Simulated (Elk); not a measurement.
GdP: Fourier components of the all-electron density

```
Gd P
1.0
     0.00000    2.86994    2.86994
     2.86994    0.00000    2.86994
     2.86994    2.86994    0.00000
Gd P
1 1
Direct
  0.00000 0.00000 0.00000
  0.50000 0.50000 0.50000
```

Atoms are numbered in the order listed.

Structure from Materials Project entry mp-510401 (possibly hypothetical), not relaxed further.

Where the f shell is localised, expect the real compound to differ from this run without U.

Runs of this kind can end on a higher state of the open shell or of the magnetic order, so this needn't be the ground state of the method.

Spin–orbit coupling is left out, though it moves levels of the heavy atoms by tenths of an eV or more.

Computed with DFT, PBE, all-electron APW+lo, Dirac cores, scalar-relativistic bands (Elk 11.2.3 with local patches).

Sampling and basis: a Γ-centred 9×9×9 k mesh, Fermi–Dirac smearing of 0.0544 eV, R·Kmax = 8 on the mean sphere radius, lmax = 10, spin-polarised from start moments Gd1 up, ending with a cell moment of 6.99 μB; Elk's stock basis has no local orbital for empty d or f shells, so empty levels can lie too high; no run of a second program bears this one out, and levels, gaps and moments can depend on Elk's basis and start.

|F| is in electrons for the cell listed above (2 atoms), for atoms at rest (no thermal factor, no anomalous dispersion); h k l refer to that cell's reciprocal vectors, one member of each set of equal d and |F|.

List the first reflections with d and |F|.


```tsv
h k l	count	d (Å)	sin θ/λ (1/Å)	F modulus (e)
1 0 0	8	3.3139	0.151	44.10
1 0 1	6	2.8699	0.174	65.45
1 0 -1	12	2.0294	0.246	58.73
2 1 2	24	1.7306	0.289	37.99
0 2 0	8	1.6570	0.302	54.25
2 0 2	6	1.4350	0.348	51.08
1 3 1	24	1.3168	0.380	33.50
1 2 3	24	1.2835	0.390	48.32
3 3 2	24	1.1716	0.427	46.06
3 0 2	24	1.1046	0.453	30.48
3 0 0	8	1.1046	0.453	30.46
0 2 -2	12	1.0147	0.493	42.46
```

What is F(000)?

The number of electrons in the cell, 79.

The Elk run behind this (2 atoms in its input) took 2.7 min of wall time on one thread (processor not recorded).
